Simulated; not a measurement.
TiO2: Lu on a Ti site

Computed with a plane-wave PAW code (scalar-relativistic, PAW set soft_2): PBE, collinear spin where a state has unpaired electrons to hold, 420 eV cutoff, k-mesh 2×2×2 shifted by half a step.

The relaxed host crystal (Kohn–Sham gap 2.12 eV over the whole zone):

```
Ti O
1.0
    -1.89960    1.89960    4.84887
     1.89960   -1.89960    4.84887
     1.89960    1.89960   -4.84887
Ti O
2 4
Direct
  0.00000 0.00000 0.00000
  0.75000 0.25000 0.50000
  0.95648 0.45648 0.50000
  0.20648 0.20648 0.00000
  0.54352 0.04352 0.50000
  0.79352 0.79352 0.00000
```

Supercell of 30 atoms, rows of the matrix [[-1,0,-2],[0,-2,-1],[-1,1,1]] times the cell vectors; Lu on a Ti site at (0.000, 0.000, 0.000) in fractions of the cell above. Atoms are relaxed at the host's cell; charged cells sit in a uniform background.

The defect was relaxed in the charges 0, -1. Distances from the Lu atom (Å), by shell of the perfect crystal:

| shell | perfect crystal | state A | state B |
| --- | --- | --- | --- |
| 6 O | 1.96 (1.95 to 2.00) | 2.14 (2.10 to 2.21) | 2.13 (2.09 to 2.20) |

| state | moment of the cell (μB) | moment on Lu (μB) | 4f electrons on Lu | gap of the cell on the mesh (eV) | carriers |
| --- | --- | --- | --- | --- | --- |
| A | 1.00 | 0.02 | 14.0 | 0.00 | in a band of the host or near its edge |
| B | 0.00 | 0.00 | – | 2.43 | none in the bands |

On this mesh the host's own supercell has a gap of 2.32 eV.

Problem. Which state has which charge?

Solution. A has charge 0; B has charge -1.

At charge 0 a carrier lies in a band of the host or at its edge (levels aligned by the semicore states), so it isn't shown to be bound to the defect (semilocal functionals spread carriers too far and can miss a bound one), and no level is taken from that state.

No formation energy is given, since the neutral cell holds a carrier in a band.

Caveats: semilocal functionals make gaps too small, which shifts levels too; small supercell, so energies and levels can be off by tenths of an eV; the atoms kept the symmetry of the start, so a distorted state could lie lower.

Lutetium acts here as a trivalent ion on a tetravalent site, one electron short of what the surrounding oxygen needs. In the neutral cell this leaves a hole in the mainly O 2p valence band. The moment of 1.00 μB, with only 0.02 μB on Lu, fits this picture, as does the filled 4f shell: the spin belongs to the host's states rather than to an open lanthanide shell. Adding an electron fills the hole and restores a gap, with no sign of a Lu-derived level inside it.

The Lu–O shell expands from 1.96 Å to 2.13 Å in the charged state, as expected for an ion much larger than Ti(IV). It is almost the same in the neutral state, so the expansion is governed by ionic size rather than by the hole.

The results support acceptor-like electron counting, but not useful p-type conduction. In real TiO2, oxygen vacancies are likely to compensate such trivalent substituents, and their association with Lu isn't tested here.

Time and hardware: 6 of the runs behind this needed 3.7 s to 2.7 min of wall time each (median 24 s), on 8 threads of Arm Neoverse V1. Among them: PBE single point (30 atoms), 3.7 s; PBE cell relaxation (6 atoms), 10 s; PBE phonon run, 66 s; PBE relaxation (2 runs, 30 atoms), 37 s to 2.7 min each. Launch command: `dft run input.yaml --threads 8 --pin off --max-ram 16384MiB --backend cpu --events-out ev --progress --plain --runs-dir out`. Each time covers all that its run computed. The machines were shared, and the program was a development build.
